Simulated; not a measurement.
Input and command of a calculation (plane waves; scalar-relativistic PAW potentials unless the input names others):

```yaml
crystal:
  lattice:
    - [2.7296638498, 0.0, 0.0]
    - [-1.3648319249, 2.3639582377, 0.0]
    - [0.0, 0.0, 4.9731890822]
  atoms:
    - { symbol: Be, position: [0.0, 0.0, 0.0] }
    - { symbol: Be, position: [0.6666666667, 0.3333333333, 0.649633] }
    - { symbol: Be, position: [0.3333333333, 0.6666666667, 0.350367] }
    - { symbol: "N", position: [0.3333333333, 0.6666666667, 0.747058] }
    - { symbol: "N", position: [0.6666666667, 0.3333333333, 0.252942] }
basis:
  ecutwfc: 420
kpoints:
  mp_grid: { grid: [12, 12, 6] }
hamiltonian:
  xc: PBE-sol
  dispersion: d3bj
scf:
  occupations: { method: gaussian, width: 0.05 }
  max_iter: 75
output:
  forces: true
  eigenvalues: true
  stress: true
```

```bash
dft run input.yaml --threads 1 --pin off --max-ram 1228MiB --backend cpu --events-out ev --progress --plain --runs-dir out
```

Task: Will this input run?

Result: The program refuses it, because of an unknown functional (hamiltonian.xc: "pbe" → "PBE-sol"; the functional meant is spelt pbesol). With the sound run's settings it is accepted.

Abridged log:
```
Error: YAML parse error: error: line 17 column 7: hamiltonian.xc: unknown variant `PBE-sol`, expected one of `lda`, `lda-pw`, `pw92`, `pbe`, `pbesol`, `rpbe`, `revpbe`, `blyp`, `pbe0`, `revpbe0`, `b3lyp`, `b3lyp5`, `hse06`, `wpbeh`, `hiss`, `lc_wpbe`, `cam_b3lyp`, `hf`, `r2scan`, `r2scanh`, `r2scan0`, `r2scan50`
  --> <input>:17:7
   |
15 |   mp_grid: { grid: [12, 12, 6] }
16 | hamiltonian:
17 |   xc: PBE-sol
   |       ^ hamiltonian.xc: unknown variant `PBE-sol`, expected one of `lda`, `lda-pw`, `pw92`, `pbe`, `pbesol`, `rpbe`, `revpbe`, `blyp`, `pbe0`, `revpbe0`, `b3lyp`, `b3lyp5`, `hse06`, `wpbeh`, `hiss`, `lc_wpbe`, `cam_b3lyp`, `hf`, `r2scan`, `r2scanh`, `r2scan0`, `r2scan50`
18 |   dispersion: d3bj
19 | scf:
   |
```